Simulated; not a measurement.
**InRh: equation of state with PBE0**

Crystal: InRh.

```xyz
2
Lattice="3.1960 0.0000 0.0000 0.0000 3.1960 0.0000 0.0000 0.0000 3.1960" Properties=species:S:1:pos:R:3 pbc="T T T"
In    1.5980    1.5980    1.5980
Rh    0.0000    0.0000    0.0000
```

* Program: an electronic-structure code
* Task: equation of state
* Functional: PBE0
* Potentials or basis: built-in PAW
* Cutoff: 420 eV
* Density cutoff: 1680 eV
* k mesh: 6 × 6 × 6
* Occupations: fermi-dirac, width 0.05 eV
* Spin: no spin polarisation

| Quantity | Value |
| --- | --- |
| Equilibrium volume | 16.33 Å³/atom |
| Bulk modulus | 175 GPa |
| Pressure derivative of the bulk modulus | 5.0 |

Energy against volume, from the lowest point:
| volume (Å³/atom) | energy (meV/atom) |
| --- | --- |
| 15.343 | 36.67 |
| 15.670 | 15.72 |
| 15.996 | 3.85 |
| 16.323 | 0.00 |
| 16.649 | 3.34 |
| 16.976 | 12.97 |
| 17.302 | 28.23 |

All runs of the series together: 3 min on 2 threads of AMD EPYC 7R13 Processor (Zen 3), with other jobs on the host.

Caveat: the PAW data sets were made with another functional, which shifts forces and pressure a little.
